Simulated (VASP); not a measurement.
# GaAs: infrared activities and static dielectric tensor

GaAs, F-43m (no. 216), 2 atoms in the cell. PBE, infrared activities and static dielectric tensor; PAW potentials As, Ga_d (PBE set).

Geometry: relaxed with this functional.

## Input

INCAR:
```
SYSTEM = GaAs
PREC = Accurate
ENCUT = 510
EDIFF = 1E-8
ISMEAR = 0
SIGMA = 0.02
LREAL = .False.
LASPH = .True.
ALGO = Normal
NELM = 120
LWAVE = .False.
LCHARG = .False.
GGA = PE
IBRION = 8
NSW = 1
LEPSILON = .True.
KPAR = 2
```

KPOINTS:
```
Automatic mesh
0
Gamma
  14 14 14
  0 0 0
```

POSCAR:
```
GaAs
1.0
    0.0000000000      2.8752657286      2.8752657286
    2.8752657286      0.0000000000      2.8752657286
    2.8752657286      2.8752657286      0.0000000000
As Ga
1 1
Direct
    0.7500000000      0.7500000000      0.7500000000
    0.0000000000      0.0000000000      0.0000000000
```

Commands:
```
cat potpaw_PBE.64/As/POTCAR potpaw_PBE.64/Ga_d/POTCAR > POTCAR
mpirun -np 2 vasp_std > vasp.out
```

## Result

- Static dielectric constant, mean: 130.04
- Ion-clamped dielectric constant, mean: 127.49
- Lowest optical mode (cm⁻¹, negative if imaginary): 252

Zone-centre modes:

| cm⁻¹ | infrared activity (e²/amu) |
|---|---|
| 251.7 | 0.156 |
| 251.7 | 0.156 |
| 251.7 | 0.156 |

Born effective charges (e):

| atom | xx | yy | zz | largest off-diagonal |
|---|---|---|---|---|
| As1 | -2.38 | -2.38 | -2.38 | 0.00 |
| Ga2 | 2.38 | 2.38 | 2.38 | 0.00 |

Limits: this functional's small gap, on a mesh that holds the zone centre, inflates the dielectric response, so the values lie over the material's own; the cell was relaxed beforehand at a higher cutoff and on a dense mesh; whether these settings would do for relaxing it wasn't tried.

VASP 6.6.1 took 1458 s on 2 cores (Intel Xeon Platinum 8259CL @ 2.50GHz (Skylake/Cascade Lake)), a shared host.
